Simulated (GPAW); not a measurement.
# Cu (Fm-3m) in GPAW: further runs

Runs on Cu. Level: PBEsol. Tasks: relaxation of cell and atoms.

Program: GPAW 26.7.0. These are calculated values, not measurements. Logs are shortened: lines on timing, memory, paths and dates and some standing lists are left out, and cuts for length are marked. The log counts tension as positive stress, the text compression.

### Step 1. The crystal as given

It takes space group Fm-3m (No. 225, cubic). Conventional cell: a = 3.615 Å, b = 3.615 Å, c = 3.615 Å, α = 90.00°, β = 90.00°, γ = 90.00°. Cu (site symmetry m-3m) has 12 Cu at 2.56 Å as nearest neighbours.

### Step 2. Relaxation of cell and atoms, PBEsol

Contents of run.py:

```python
from ase import Atoms
from ase.filters import FrechetCellFilter
from ase.io import write
from ase.optimize import BFGS
from gpaw import GPAW, PW, setup_paths

setup_paths.insert(0, '.')

atoms = Atoms(['Cu'],
              cell=[[0.0, 1.8075, 1.8075],
                    [1.8075, 0.0, 1.8075],
                    [1.8075, 1.8075, 0.0]],
              scaled_positions=[[0.0, 0.0, 0.0]],
              pbc=True)

calc = GPAW(mode=PW(600),
            xc='PBEsol',
            kpts={'size': (13, 13, 13), 'gamma': True},
            occupations={'name': 'fermi-dirac', 'width': 0.05},
            nbands=14,
            convergence={'density': 1e-05, 'forces': 0.0001},
            maxiter=150,
            txt='gpaw.txt')
atoms.calc = calc
opt = BFGS(FrechetCellFilter(atoms), trajectory='relax.traj', logfile='-')
done = opt.run(fmax=0.02, steps=60)
calc.write('gs.gpw')
write('result.traj', atoms)
print('Converged:', done)
print('Cell:', atoms.cell.cellpar().round(4))
print('Volume:', round(atoms.get_volume(), 4))
print(atoms.get_scaled_positions().round(5))
```

Potentials or basis: PAW data sets generated in the run's folder for this functional, pw.

Launch:

```bash
> gpaw-setup -f PBEsol Cu
> OMP_NUM_THREADS=1 python run.py
```

gpaw.txt:

```text
__  _  _
 | _ |_)|_||  |
 |__||  | ||/\| - 26.7.0

Input parameters:
  mode=PW(ecut=600.0),
  convergence={'density': 1e-05, 'forces': 0.0001},
  kpts=MonkhorstPack(size=(13, 13, 13), gamma=True),
  maxiter=150,
  nbands=14,
  occupations=Occupations(name='fermi-dirac', width=0.05),
  xc=XC(name='PBEsol')

Diagonalizing LCAO Hamiltonian
Converting LCAO to pw mode

       Cu

Atoms  # Å, Bohr magnetons
|   | symbol |        x |        y |        z |    initial magnetic moments |
|---|--------|----------|----------|----------|-----------------------------|
| 0 |     Cu | 0.000000 | 0.000000 | 0.000000 | ( 0.0000,  0.0000,  0.0000) |

Unit cell  # Å
| periodic |        x |        y |        z |  lengths |    angles |
|----------|----------|----------|----------|----------|-----------|
|      yes | 0.000000 | 1.807500 | 1.807500 | 2.556191 | 60.000000 |
|      yes | 1.807500 | 0.000000 | 1.807500 | 2.556191 | 60.000000 |
|      yes | 1.807500 | 1.807500 | 0.000000 | 2.556191 | 60.000000 |

Number of symmetries: 48
Symmetry operations  # r_c * U_cc + t_c -> r_c
|    | kind |            matrix            |
|----|------|------------------------------|
|  0 |  σ   |  1, 0, 0,  1, 0,-1,  1,-1, 0 |
|  1 |  C2  |  1, 0, 0,  1,-1, 0,  1, 0,-1 |
|  2 |  E   |  1, 0, 0,  0, 1, 0,  0, 0, 1 |
|  3 |  σ   |  1, 0, 0,  0, 0, 1,  0, 1, 0 |
|  4 |  C4  |  1, 0,-1,  1, 0, 0,  1,-1, 0 |
|  5 |  S6  |  1, 0,-1,  1,-1, 0,  1, 0, 0 |
|  6 |  σ   |  1, 0,-1,  0, 1,-1,  0, 0,-1 |
|  7 |  C3  |  1, 0,-1,  0, 0,-1,  0, 1,-1 |
|  8 |  S6  |  1,-1, 0,  1, 0, 0,  1, 0,-1 |
|  9 |  C4  |  1,-1, 0,  1, 0,-1,  1, 0, 0 |
| 10 |  C3  |  1,-1, 0,  0,-1, 1,  0,-1, 0 |
| 11 |  σ   |  1,-1, 0,  0,-1, 0,  0,-1, 1 |
| 12 |  σ   |  0, 1, 0,  1, 0, 0,  0, 0, 1 |
| 13 |  C4  |  0, 1, 0,  0, 1,-1, -1, 1, 0 |
[... 182 lines left out ...]
|          2 |         4.832 |     2.000 |
|          3 |         4.832 |     2.000 |
|          4 |         5.660 |     2.000 |
|          5 |         5.660 |     2.000 |
|          6 |        30.906 |     0.000 |
|          7 |        33.250 |     0.000 |
|          8 |        33.250 |     0.000 |
|          9 |        33.250 |     0.000 |
|         10 |        35.455 |     0.000 |
|         11 |        35.455 |     0.000 |
|         12 |        35.455 |     0.000 |
|         13 |        39.367 |     0.000 |

No gap
No difference between direct/indirect transitions

Stress tensor  # eV/Ang^3
|        x |         y |         z |
|----------|-----------|-----------|
| 0.029591 |  0.000000 |  0.000000 |
| 0.000000 |  0.029591 | -0.000000 |
| 0.000000 | -0.000000 |  0.029591 |

Forces  # eV/Ang
|        x |       y |        z |
|----------|---------|----------|
| -0.00000 | 0.00000 | -0.00000 |  # Cu   0

Interpolating wave functions to new cell

       Cu

Atoms  # Å, Bohr magnetons
|   | symbol |         x |        y |         z |    initial magnetic moments |
|---|--------|-----------|----------|-----------|-----------------------------|
| 0 |     Cu | -0.000000 | 0.000000 | -0.000000 | ( 0.0000,  0.0000,  0.0000) |

Unit cell  # Å
| periodic |         x |         y |        z |  lengths |    angles |
|----------|-----------|-----------|----------|----------|-----------|
|      yes | -0.000000 |  1.798498 | 1.798498 | 2.543461 | 60.000000 |
|      yes |  1.798498 | -0.000000 | 1.798498 | 2.543461 | 60.000000 |
|      yes |  1.798498 |  1.798498 | 0.000000 | 2.543461 | 60.000000 |

Number of symmetries: 48
Symmetry operations  # r_c * U_cc + t_c -> r_c
|    | kind |            matrix            |
|----|------|------------------------------|
|  0 |  σ   |  1, 0, 0,  1, 0,-1,  1,-1, 0 |
|  1 |  C2  |  1, 0, 0,  1,-1, 0,  1, 0,-1 |
|  2 |  E   |  1, 0, 0,  0, 1, 0,  0, 0, 1 |
|  3 |  σ   |  1, 0, 0,  0, 0, 1,  0, 1, 0 |
|  4 |  C4  |  1, 0,-1,  1, 0, 0,  1,-1, 0 |
|  5 |  S6  |  1, 0,-1,  1,-1, 0,  1, 0, 0 |
|  6 |  σ   |  1, 0,-1,  0, 1,-1,  0, 0,-1 |
|  7 |  C3  |  1, 0,-1,  0, 0,-1,  0, 1,-1 |
|  8 |  S6  |  1,-1, 0,  1, 0, 0,  1, 0,-1 |
|  9 |  C4  |  1,-1, 0,  1, 0,-1,  1, 0, 0 |
| 10 |  C3  |  1,-1, 0,  0,-1, 1,  0,-1, 0 |
| 11 |  σ   |  1,-1, 0,  0,-1, 0,  0,-1, 1 |
| 12 |  σ   |  0, 1, 0,  1, 0, 0,  0, 0, 1 |
| 13 |  C4  |  0, 1, 0,  0, 1,-1, -1, 1, 0 |
[... 180 lines left out ...]
|          2 |         4.979 |     2.000 |
|          3 |         4.979 |     2.000 |
|          4 |         5.826 |     2.000 |
|          5 |         5.826 |     2.000 |
|          6 |        31.237 |     0.000 |
|          7 |        33.693 |     0.000 |
|          8 |        33.693 |     0.000 |
|          9 |        33.693 |     0.000 |
|         10 |        35.896 |     0.000 |
|         11 |        35.896 |     0.000 |
|         12 |        35.896 |     0.000 |
|         13 |        39.815 |     0.000 |

No gap
No difference between direct/indirect transitions

Stress tensor  # eV/Ang^3
|        x |        y |        z |
|----------|----------|----------|
| 0.015976 | 0.000000 | 0.000000 |
| 0.000000 | 0.015976 | 0.000000 |
| 0.000000 | 0.000000 | 0.015976 |

Forces  # eV/Ang
|        x |       y |       z |
|----------|---------|---------|
| -0.00000 | 0.00000 | 0.00000 |  # Cu   0

Interpolating wave functions to new cell

       Cu

Atoms  # Å, Bohr magnetons
|   | symbol |         x |        y |         z |    initial magnetic moments |
|---|--------|-----------|----------|-----------|-----------------------------|
| 0 |     Cu | -0.000000 | 0.000000 | -0.000000 | ( 0.0000,  0.0000,  0.0000) |

Unit cell  # Å
| periodic |        x |        y |         z |  lengths |    angles |
|----------|----------|----------|-----------|----------|-----------|
|      yes | 0.000000 | 1.788326 |  1.788326 | 2.529075 | 60.000000 |
|      yes | 1.788326 | 0.000000 |  1.788326 | 2.529075 | 60.000000 |
|      yes | 1.788326 | 1.788326 | -0.000000 | 2.529075 | 60.000000 |

Number of symmetries: 48
Symmetry operations  # r_c * U_cc + t_c -> r_c
|    | kind |            matrix            |
|----|------|------------------------------|
|  0 |  σ   |  1, 0, 0,  1, 0,-1,  1,-1, 0 |
|  1 |  C2  |  1, 0, 0,  1,-1, 0,  1, 0,-1 |
|  2 |  E   |  1, 0, 0,  0, 1, 0,  0, 0, 1 |
|  3 |  σ   |  1, 0, 0,  0, 0, 1,  0, 1, 0 |
|  4 |  C4  |  1, 0,-1,  1, 0, 0,  1,-1, 0 |
|  5 |  S6  |  1, 0,-1,  1,-1, 0,  1, 0, 0 |
|  6 |  σ   |  1, 0,-1,  0, 1,-1,  0, 0,-1 |
|  7 |  C3  |  1, 0,-1,  0, 0,-1,  0, 1,-1 |
|  8 |  S6  |  1,-1, 0,  1, 0, 0,  1, 0,-1 |
|  9 |  C4  |  1,-1, 0,  1, 0,-1,  1, 0, 0 |
| 10 |  C3  |  1,-1, 0,  0,-1, 1,  0,-1, 0 |
| 11 |  σ   |  1,-1, 0,  0,-1, 0,  0,-1, 1 |
| 12 |  σ   |  0, 1, 0,  1, 0, 0,  0, 0, 1 |
| 13 |  C4  |  0, 1, 0,  0, 1,-1, -1, 1, 0 |
[... 180 lines left out ...]
|          2 |         5.149 |     2.000 |
|          3 |         5.149 |     2.000 |
|          4 |         6.019 |     2.000 |
|          5 |         6.019 |     2.000 |
|          6 |        31.617 |     0.000 |
|          7 |        34.200 |     0.000 |
|          8 |        34.200 |     0.000 |
|          9 |        34.200 |     0.000 |
|         10 |        36.403 |     0.000 |
|         11 |        36.403 |     0.000 |
|         12 |        36.403 |     0.000 |
|         13 |        40.328 |     0.000 |

No gap
No difference between direct/indirect transitions

Stress tensor  # eV/Ang^3
|         x |         y |         z |
|-----------|-----------|-----------|
| -0.000819 |  0.000000 | -0.000000 |
|  0.000000 | -0.000819 | -0.000000 |
| -0.000000 | -0.000000 | -0.000819 |

Forces  # eV/Ang
|       x |       y |        z |
|---------|---------|----------|
| 0.00000 | 0.00000 | -0.00000 |  # Cu   0

# Writing to gs.gpw (mode='')
```

stdout:

```text
Step          Energy          fmax
BFGS:    0       -4.229340        0.349482
BFGS:    1       -4.233130        0.185876
BFGS:    2       -4.234384        0.009364
Converged: True
Cell: [ 2.5291  2.5291  2.5291 60.     60.     60.    ]
Volume: 11.4385
[[0. 0. 0.]]
```

Run time: 48 s. Hardware: 1 thread of Arm Neoverse N1, shared host; peak memory 0.16 GiB.

Results:

- Free energy: -4.2344 eV
- Relaxed volume: 11.44 Å³/atom
- Relaxed cell: a = 2.529 Å, b = 2.529 Å, c = 2.529 Å, α = 60.00°, β = 60.00°, γ = 60.00°
- Space group after relaxing (to 0.05 Å): Fm-3m (No. 225)
- Energy gained by relaxing: 5.0 meV/atom
- Ionic steps: 3
- Pressure after relaxing: 0.1 GPa
- Band gap on the k mesh: none (metal or under the smearing width)

The path:
| step | energy change (eV) | largest force (eV/Å) | pressure (GPa) | volume (Å³) |
| --- | --- | --- | --- | --- |
| 1 | 0.0000 | 0.0000 | -4.74 | 11.81 |
| 2 | -0.0038 | 0.0000 | -2.56 | 11.63 |
| 3 | -0.0050 | 0.0000 | 0.13 | 11.44 |

Final structure:
```yaml
crystal:
  lattice:
    - [0.00000, 1.78833, 1.78833]
    - [1.78833, 0.00000, 1.78833]
    - [1.78833, 1.78833, 0.00000]
  atoms:
    - { symbol: Cu, position: [0.00000, 0.00000, 0.00000] }
```

Caveat: with this Cu data set, volumes or pressures lay over 1.5 % or 2 GPa off other programs in two to four cells of ten; the real-space grid changes only in steps as the cell moves.

### Step 3. Relaxation of cell and atoms, PBEsol, target pressure 2 GPa, at which the enthalpy is minimised

Edit run.py of step 2 so:

```diff
@@ -4,2 +4,3 @@
 from ase.optimize import BFGS
+from ase.units import GPa
 from gpaw import GPAW, PW, setup_paths
@@ -24,3 +25,3 @@
 atoms.calc = calc
-opt = BFGS(FrechetCellFilter(atoms), trajectory='relax.traj', logfile='-')
+opt = BFGS(FrechetCellFilter(atoms, scalar_pressure=2 * GPa), trajectory='relax.traj', logfile='-')
 done = opt.run(fmax=0.02, steps=60)
```

Potentials or basis: PAW data sets generated in the run's folder for this functional, pw.

Launch:

```bash
> gpaw-setup -f PBEsol Cu
> OMP_NUM_THREADS=1 python run.py
```

Wall time 49 s (1 thread of Arm Neoverse N1, shared host); peak memory 0.16 GiB.

It converged, with:

* Free energy: -4.2331 eV
* Relaxed volume: 11.30 Å³/atom
* Relaxed cell: a = 2.519 Å, b = 2.519 Å, c = 2.519 Å, α = 60.00°, β = 60.00°, γ = 60.00°
* Space group after relaxing (to 0.05 Å): Fm-3m (No. 225)
* Energy change on relaxing (the enthalpy is what falls): -3.8 meV/atom
* Ionic steps: 3
* Pressure after relaxing: 2.3 GPa
* Band gap on the k mesh: none (metal or under the smearing width)

Step by step:
```
step  energy change (eV)  largest force (eV/Å)  pressure (GPa)  volume (Å³)
   1              0.0000                0.0000           -4.74        11.81
   2             -0.0047                0.0000           -1.59        11.56
   3             -0.0038                0.0000            2.26        11.30
```

Final structure:
```cif
data_structure
_symmetry_space_group_name_H-M 'P 1'
_symmetry_Int_Tables_number 1
_cell_length_a 2.5186
_cell_length_b 2.5186
_cell_length_c 2.5186
_cell_angle_alpha 60.000
_cell_angle_beta 60.000
_cell_angle_gamma 60.000
_cell_volume 11.30
loop_
_atom_site_label
_atom_site_type_symbol
_atom_site_fract_x
_atom_site_fract_y
_atom_site_fract_z
_atom_site_occupancy
Cu1 Cu 0.00000 0.00000 0.00000 1
```

Levels at points of the mesh, in eV from the Fermi level:
| k point | band 3 | band 4 | band 5 | band 6 | band 7 | band 8 | band 9 | band 10 |
| --- | --- | --- | --- | --- | --- | --- | --- | --- |
| (0.00, 0.00, 0.00) | -3.34 | -3.34 | -2.45 | -2.45 | 23.28 | 25.96 | 25.96 | 25.96 |

Caveat: with this Cu data set, volumes or pressures lay over 1.5 % or 2 GPa off other programs in two to four cells of ten; the real-space grid changes only in steps as the cell moves.
